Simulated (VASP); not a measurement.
Here is a VASP 6.6.1 calculation.

Contents of INCAR:

```
SYSTEM = InAs
PREC     = Accurate       ! precision mode
ENCUT    = 600            ! plane-wave cutoff, eV
EDIFF    = 1E-6           ! SCF threshold, eV
ISMEAR   = -1             ! smearing method
SIGMA    = 0.05           ! smearing width, eV
LREAL    = .FALSE.        ! projectors in reciprocal space
LASPH    = .TRUE.         ! aspherical terms in the spheres
NELM     = 80             ! most SCF steps
ALGO     = Normal         ! electronic algorithm
ISIF     = 3              ! what is computed and relaxed
LWAVE    = .FALSE.        ! write WAVECAR
LCHARG   = .FALSE.        ! write CHGCAR
GGA      = PE             ! functional
IVDW     = 13             ! dispersion correction
IBRION   = 2              ! ionic algorithm
NSW      = 60             ! ionic steps
EDIFFG   = -0.005         ! ionic threshold
```

File KPOINTS:

```
regular mesh
0
G
  7 7 4
  0 0 0
```

The input POSCAR:

```
InAs
1.0
    4.3113997005      0.0000000000      0.0000000000
   -2.1556998503      3.7337816665      0.0000000000
    0.0000000000      0.0000000000      7.0887855800
In As
2 2
Direct
    0.3333333333      0.6666666667      0.0005881400
    0.6666666667      0.3333333333      0.5005881400
    0.3333333333      0.6666666667      0.3749118600
    0.6666666667      0.3333333333      0.8749118600
```

Potentials or basis: VASP PAW PBE potentials, release 64 (In_d, As).

Command:

```bash
$ cat potpaw_PBE.64/In_d/POTCAR potpaw_PBE.64/As/POTCAR > POTCAR
$ mpirun -np 1 vasp_std > vasp.out
```

Question: Estimate the band gap on the k mesh.

Answer: None (metal or under the smearing width).

Question: Estimate the dispersion energy per atom.

Answer: -0.334 eV.

Question: Estimate the relaxed volume.

Answer: 28.55 Å³/atom.

Final structure:
```
CELL_PARAMETERS angstrom
4.31302 0.00000 0.00000
-2.15651 3.73518 0.00000
0.00000 0.00000 7.08947
ATOMIC_POSITIONS crystal
In 0.33333 0.66667 0.00068
In 0.66667 0.33333 0.50068
As 0.33333 0.66667 0.37482
As 0.66667 0.33333 0.87482
```

Caveat: pairwise dispersion overbinds metals, which lowers pressure and volume; this crystal is a semiconductor, whose small gap the functional closes, so the metal is an error of the method.

Timing: the PBE+D4 cell relaxation behind this (4 atoms in its input) took 87 s on one MPI rank of Intel Xeon Platinum 8488C (Sapphire Rapids). The host was shared with other jobs, which can slow a run.
